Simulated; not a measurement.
TaAlO₄ (Cmmm) from a database of computed structures, relaxed with r2SCAN. It is orthorhombic, Cmmm (No. 65); conventional cell a = 6.380 Å, b = 6.496 Å, c = 2.987 Å, 10.32 Å³ an atom. Ta is surrounded by 6 O at 1.97–1.99 Å; Al is surrounded by 6 O at 1.93–1.94 Å; O is surrounded by 2 Al at 1.93 Å and 1 Ta at 1.97 Å; O is surrounded by 1 Al at 1.94 Å and 2 Ta at 1.99 Å.

The axes x, y and z are those of this cell:
```xyz
6
Lattice="3.1898 -3.2480 0.0000 3.1898 3.2480 0.0000 0.0000 0.0000 2.9871" Properties=species:S:1:pos:R:3 pbc="T T T"
Ta    0.0000    0.0000    0.0000
Al    3.1898    0.0000    1.4936
O     4.4130    0.0000    0.0000
O     3.1898   -1.9400    1.4936
O     3.1898    1.9400    1.4936
O     1.9666    0.0000    0.0000
```

Unstrained: With PBE the gap is 1.967 eV and direct, at Γ. The r2SCAN gap is direct at Γ: 2.407 eV. HSE06 gives a direct gap of 3.489 eV at Γ. Meshes: PBE 6×6×8, r2SCAN 6×6×8, HSE06 4×4×6. Strains are changes of length per length, and xy shears are angles. After each strain the atoms were relaxed again with r2SCAN within the symmetry that the strain leaves, so tilts or polar shifts that break it weren't tested; points keep the names that they have in the unstrained zone. No spin polarisation and no zero-point or thermal motion.

Question: Apply uniaxial -1.33 % along z, other directions held. How far does the gap move, against the unstrained cell?

Answer: PBE: the gap goes from 1.967 to 1.902 eV (-0.065 eV); with r2SCAN the top three valence levels at Γ, grouped 1+1+1 from the top over 548 meV, become 1+1+1 over 567 meV. r2SCAN: the gap goes from 2.407 to 2.338 eV (-0.069 eV). HSE06: the gap goes from 3.489 to 3.416 eV (-0.073 eV). The r2SCAN energy rises by 3.3 meV an atom.

Question: Estimate what xy shear, engineering strain (angle) -2.47 % does to the gap.

Answer: PBE: the gap goes from 1.967 to 1.983 eV (+0.016 eV); with r2SCAN the top three valence levels at Γ, grouped 1+1+1 from the top over 548 meV, become 1+1+1 over 556 meV. r2SCAN: the gap goes from 2.407 to 2.422 eV (+0.015 eV). HSE06: the gap goes from 3.489 to 3.503 eV (+0.014 eV). The r2SCAN energy rises by 1.3 meV an atom.

Question: Estimate what uniaxial +0.32 % along y, other directions held does to the gap.

Answer: PBE: the gap goes from 1.967 to 1.970 eV (+0.003 eV); with r2SCAN the top three valence levels at Γ, grouped 1+1+1 from the top over 548 meV, become 1+1+1 over 555 meV. r2SCAN: the gap goes from 2.407 to 2.409 eV (+0.002 eV). HSE06: the gap goes from 3.489 to 3.489 eV (0.000 eV). The r2SCAN energy rises by 0.1 meV an atom.

No spin-orbit coupling is included; it can move band edges with weight on the heavy atoms by tenths of an eV.

The meshes of the hybrids are coarse, so their gaps aren't converged to the digits shown.

The splittings at Γ are without spin-orbit coupling, which regroups them where it is of like size or larger.

Wall time of the runs with 6 atoms in the input: PBE single point (4 runs), 2.1 to 3.4 s each; r2SCAN single point (4 runs), 5.5 to 8.7 s each; HSE06 single point (4 runs), 55 to 65 s each. They ran on 4 threads of Arm Neoverse V1. Launch command: `dft run input.yaml --threads 4 --pin off --max-ram 4608MiB --backend cpu --events-out ev --progress --plain --runs-dir out`. Each time covers all that its run computed. The hosts were shared, and the program was a development build.
